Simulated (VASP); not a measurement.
# RaF2 (Fm-3m) in VASP: notebook, part 2 of 2

VASP 6.6.1. Earlier steps stand in the parts before.

## Step 3: Electric field gradients, PBE

File INCAR:

```
SYSTEM = RaF2
  PREC = Accurate
  ENCUT = 520
  EDIFF = 1E-8
  ISMEAR = -1
  SIGMA = 0.03
  LREAL = .False.
  LASPH = .True.
  NELM = 100
  ALGO = Normal
  ISIF = 2
  LWAVE = .False.
  LCHARG = .False.
  GGA = PE
  LEFG = .True.
  NBANDS = 19
```

File KPOINTS:

```
regular mesh
0
Gamma
  8 8 8
  0 0 0
```

File POSCAR:

```
RaF2
1.0
    0.0000000000      3.1840000000      3.1840000000
    3.1840000000      0.0000000000      3.1840000000
    3.1840000000      3.1840000000      0.0000000000
Ra F
1 2
Direct
    0.0000000000      0.0000000000      0.0000000000
    0.2500000000      0.2500000000      0.2500000000
    0.7500000000      0.7500000000      0.7500000000
```

Potentials or basis: VASP PAW PBE potentials, release 64 (Ra_sv, F).

Run with:

```console
cat potpaw_PBE.64/Ra_sv/POTCAR potpaw_PBE.64/F/POTCAR > POTCAR
mpirun -np 1 vasp_std > vasp.out
```

OUTCAR:

```text
SYSTEM = RaF2
   PREC = Accurate
   ENCUT = 520
   EDIFF = 1E-8
   ISMEAR = -1
   LREAL = .False.
   LASPH = .True.
   NELM = 100
   ISIF = 2
   GGA = PE

 ion  position               nearest neighbor table
   1  0.000  0.000  0.000-   3 2.76   3 2.76   3 2.76   2 2.76   2 2.76   2 2.76   3 2.76   2 2.76

   2  0.250  0.250  0.250-   1 2.76   1 2.76   1 2.76   1 2.76
   3  0.750  0.750  0.750-   1 2.76   1 2.76   1 2.76   1 2.76

  LATTYP: Found a face centered cubic cell.
 ALAT       =     6.3680000000

  Lattice vectors:

 A1 = (   0.0000000000,   3.1840000000,   3.1840000000)
 A2 = (   3.1840000000,   0.0000000000,   3.1840000000)
 A3 = (   3.1840000000,   3.1840000000,   0.0000000000)

Analysis of symmetry for initial positions (statically):
=====================================================================
 Subroutine PRICEL returns:
 Original cell was already a primitive cell.

 Routine SETGRP: Setting up the symmetry group for a
 face centered cubic supercell.

 Subroutine GETGRP returns: Found 48 space group operations
 (whereof 48 operations were pure point group operations)
 out of a pool of 48 trial point group operations.

The static configuration has the point symmetry O_h .

Analysis of symmetry for dynamics (positions and initial velocities):
=====================================================================
 Subroutine PRICEL returns:
 Original cell was already a primitive cell.

 Routine SETGRP: Setting up the symmetry group for a
 face centered cubic supercell.

 Subroutine GETGRP returns: Found 48 space group operations
 (whereof 48 operations were pure point group operations)
 out of a pool of 48 trial point group operations.
[... 684 lines left out ...]
     18      11.4528      0.00000
     19      12.1947      0.00000

 [... further k-points ...]

------------------------ aborting loop because EDIFF is reached ----------------------------------------

  FORCE on cell =-STRESS in cart. coord.  units (eV):
  Direction    XX          YY          ZZ          XY          YZ          ZX
  --------------------------------------------------------------------------------------
  -------------------------------------------------------------------------------------
  Total        0.7203141      0.7203141      0.7203141      0.0000000      0.0000000      0.0000000
  in kB       17.8765340     17.8765340     17.8765340      0.0000000      0.0000000      0.0000000
  external PRESSURE =      17.8765340 kB  Pullay stress =       0.0000000 kB

 VOLUME and BASIS-vectors are now :
 -----------------------------------------------------------------------------
  energy-cutoff  :      520.00
  volume of cell :       64.56
      direct lattice vectors                 reciprocal lattice vectors
     0.000000000  3.184000000  3.184000000    -0.157035176  0.157035176  0.157035176
     3.184000000  0.000000000  3.184000000     0.157035176 -0.157035176  0.157035176
     3.184000000  3.184000000  0.000000000     0.157035176  0.157035176 -0.157035176

 POSITION                                       TOTAL-FORCE (eV/Angst)
 -----------------------------------------------------------------------------------
      0.00000      0.00000      0.00000        -0.000000     -0.000000     -0.000000
      1.59200      1.59200      1.59200        -0.000000     -0.000000      0.000000
      4.77600      4.77600      4.77600         0.000000      0.000000     -0.000000
 -----------------------------------------------------------------------------------
    total drift:                                0.000000      0.000000      0.000000

  FREE ENERGIE OF THE ION-ELECTRON SYSTEM (eV)
  ---------------------------------------------------
  free  energy   TOTEN  =       -16.3234445805 eV

  energy  without entropy=      -16.3234445805  energy(sigma->0) =      -16.32344458

 Electric field gradients (V/A^2)
---------------------------------------------------------------------
 ion       V_xx      V_yy      V_zz      V_xy      V_xz      V_yz
---------------------------------------------------------------------
   1       0.000    -0.000    -0.000    -0.000    -0.000    -0.000
   2       0.000     0.000     0.000    -0.005    -0.005    -0.005
   3       0.000     0.000     0.000    -0.005    -0.005    -0.005
---------------------------------------------------------------------

 Electric field gradients after diagonalization (V/A^2)
 (convention: |V_zz| > |V_xx| > |V_yy|)
----------------------------------------------------------------------
 ion       V_xx      V_yy      V_zz     asymmetry (V_yy - V_xx)/ V_zz
----------------------------------------------------------------------
   1       0.000     0.000    -0.000       0.000
   2       0.005     0.005    -0.011       0.000
   3       0.005     0.005    -0.011       0.000
----------------------------------------------------------------------

           NMR quadrupolar parameters

 Cq : quadrupolar parameter    Cq=e*Q*V_zz/h
 eta: asymmetry parameters     (V_yy - V_xx)/ V_zz
 Q  : nuclear electric quadrupole moment in mb (millibarn)
----------------------------------------------------------------------
 ion       Cq(MHz)       eta       Q (mb)
----------------------------------------------------------------------
   1      -0.000       0.000       1.000
   2      -0.000       0.000       1.000
   3      -0.000       0.000       1.000
----------------------------------------------------------------------
```

OSZICAR:

```text
N       E                     dE             d eps       ncg     rms          rms(c)
DAV:   1     0.224357887509E+03    0.22436E+03   -0.11529E+04  1102   0.116E+03
DAV:   2    -0.217535786129E+01   -0.22653E+03   -0.21897E+03  1471   0.286E+02
DAV:   3    -0.178515739138E+02   -0.15676E+02   -0.15639E+02  1408   0.917E+01
[... 12 lines left out ...]
DAV:  16    -0.163234450614E+02    0.92310E-06   -0.22552E-06  1330   0.111E-02    0.535E-02
DAV:  17    -0.163234449512E+02    0.11013E-06   -0.22603E-07  1323   0.301E-03    0.323E-02
DAV:  18    -0.163234445747E+02    0.37656E-06   -0.11298E-06  1570   0.706E-03    0.680E-03
DAV:  19    -0.163234445784E+02   -0.37046E-08   -0.14451E-07  1484   0.253E-03    0.269E-03
DAV:  20    -0.163234445805E+02   -0.21180E-08   -0.58833E-09  1031   0.570E-04
   1 F= -.16323445E+02 E0= -.16323445E+02  d E =-.120239E-11
```

stdout:

```text
POSCAR found type information on POSCAR RaF
 POSCAR found :  2 types and       3 ions
 scaLAPACK will be used
 LDA part: xc-table for (Slater+PW92), standard interpolation
 POSCAR, INCAR and KPOINTS ok, starting setup
 FFT: planning ... GRIDC
 FFT: planning ... GRID_SOFT
 FFT: planning ... GRID
 WAVECAR not read
 entering main loop
ion   1

ion   2

ion   3
```

Wall time 31 s (1 thread of Intel Xeon Platinum 8488C (Sapphire Rapids), shared host); peak memory 0.24 GiB.

What came out:

- Free energy: -16.3234 eV
- Pressure: 1.8 GPa
- Band gap on the k mesh: 6.05 eV, indirect (least direct gap 6.22 eV)

Levels at points of the mesh, in eV from the valence-band top:
| k point | band 9 | band 10 | band 11 | band 12 | band 13 | band 14 | band 15 | band 16 |
| --- | --- | --- | --- | --- | --- | --- | --- | --- |
| (0.00, 0.00, 0.00) | -1.45 | -0.17 | -0.17 | -0.17 | 6.05 | 9.80 | 9.80 | 11.91 |
| (0.50, 0.00, 0.00) | -0.79 | -0.29 | -0.13 | -0.13 | 8.99 | 9.28 | 9.59 | 9.59 |
| (0.50, 0.50, 0.00) | -0.45 | -0.31 | -0.14 | -0.14 | 7.26 | 9.37 | 11.64 | 12.65 |

Electric field gradients, principal values (V/Å²):
```
atom    Vxx    Vyy     Vzz
1 Ra  0.000  0.000   0.000
 2 F  0.005  0.005  -0.011
 3 F  0.005  0.005  -0.011
```

Caveat: spin-orbit coupling is left out, which moves the levels of the heavy elements. A k mesh can miss the band edges.
